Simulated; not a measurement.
**Does Ba2HfO4 in I4/mmm form from BaO and HfO2?**

Plane-wave DFT with scalar-relativistic PAW potentials, cutoff 420 eV, Γ-centred meshes chosen by cell and gap, Gaussian smearing with energies taken to zero width. Every cell was relaxed (cell and atoms) in a run of its own, within the symmetry of its start. Functional: PBEsol.

The ternary relaxed to I4/mmm, 7 atoms in the computed cell, a = 4.148 Å, c = 13.331 Å; sites (symmetry × multiplicity) Ba 4mm × 4, Hf 4/mmm × 2, O 4mm × 4 + mmm. × 4.

Total energies hold large constants for each element; a whole number of eV per atom of each element is taken off below, which cancels in a balanced reaction.

| compound | lowest structure computed | structures tried | V (Å³/atom) | gap on mesh (eV) | E (eV per formula unit, common shift removed) |
| --- | --- | --- | --- | --- | --- |
| Ba2HfO4 | I4/mmm | 1 | 16.38 | 3.36 | -22.8818 |
| BaO | Fm-3m | 2 | 20.69 | 1.84 | -5.0888 |
| HfO2 | P2_1/c | 4 | 11.43 | 3.97 | -11.2880 |

Q: Balance the reaction and work out its energy at 0 K.

A: The balance is 2 BaO + HfO2 → Ba2HfO4. ΔE = -1.416 eV per formula unit, -202 meV/atom, and the volume changes by -2.0 %. The ternary lies below these binaries, so it can form from them; whether it is stable also hangs on other ternaries and on other oxidation states, which this balance leaves out. Against the elements it is bound by 3.22 eV/atom, 16 times the size of this reaction energy: most of the binding is already in the binaries, and stability is decided by the small rest. A lower form of a binary that wasn't tried would raise the value, and a lower form of the ternary would lower it.

Spin-orbit coupling is left out, which matters for the bands of heavy elements.

Run times: 6 timed runs behind this needed 4.8 s to 3.3 min of wall time each (median 13 s), on 1 to 4 threads of various Arm Neoverse and Intel Xeon processors (where recorded). Launch command of the longest: `dft run input.yaml --threads 4 --pin off --max-ram 12288MiB --backend cpu --events-out ev --progress --plain --runs-dir out`. Some hosts were shared, so the times are rough. The program was a development build.
